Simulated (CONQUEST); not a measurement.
Crystal: InP.

```
CELL_PARAMETERS angstrom
4.14435 0.00000 0.00000
0.00000 4.14435 0.00000
0.00000 0.00000 5.86100
ATOMIC_POSITIONS crystal
In 0.00000 0.00000 0.00000
In 0.50000 0.50000 0.50000
P 0.00000 0.50000 0.25000
P 0.50000 0.00000 0.75000
```

- Program: CONQUEST 1.3
- Task: single point
- Functional: PBE
- Potentials or basis: PseudoDojo NC PBE, DZP, grid cutoff 120 Ha
- k mesh: 7 × 7 × 5
- Occupations: fermi-dirac, width 0.05 eV
- Spin: no spin polarisation

On this cell: pressure 3.9 GPa; largest force zero by symmetry; band gap on the k mesh 0.75 eV.

The same run follows on a disturbed copy (atoms moved at random, drawn with an rms of 0.05 Å):

```
In P
1.0
     4.14435    0.00000    0.00000
     0.00000    4.14435    0.00000
     0.00000    0.00000    5.86100
In P
2 2
Direct
  0.48776 0.50798 0.49967
  0.98776 0.00798 0.99967
  0.01585 0.50480 0.25067
  0.51585 0.00480 0.75067
```

Problem. What changes?

Solution. The energy moves by +31.2 meV/atom; pressure 4.2 GPa; largest force 1.098 eV/Å; band gap on the k mesh 0.55 eV.

Forces on the atoms (eV/Å):
```
In   1.066 -0.106  0.241
In   1.066 -0.106  0.241
P   -1.065  0.110 -0.242
P   -1.065  0.110 -0.242
```

Caveats: spin-orbit coupling is left out, which moves the levels of the heavy elements; an odd mesh through Γ misses points on the zone boundary, where band edges often lie; the basis of atomic orbitals isn't converged, which shifts pressures, moduli and gaps.

Time and hardware: of two timed runs behind this (PBE single point), the shorter took 85 s of wall time and the longer 87 s, on one thread of Intel Xeon Platinum 8259CL (Skylake/Cascade Lake). Launch command: `Conquest`. The hosts were shared, so the times are rough.
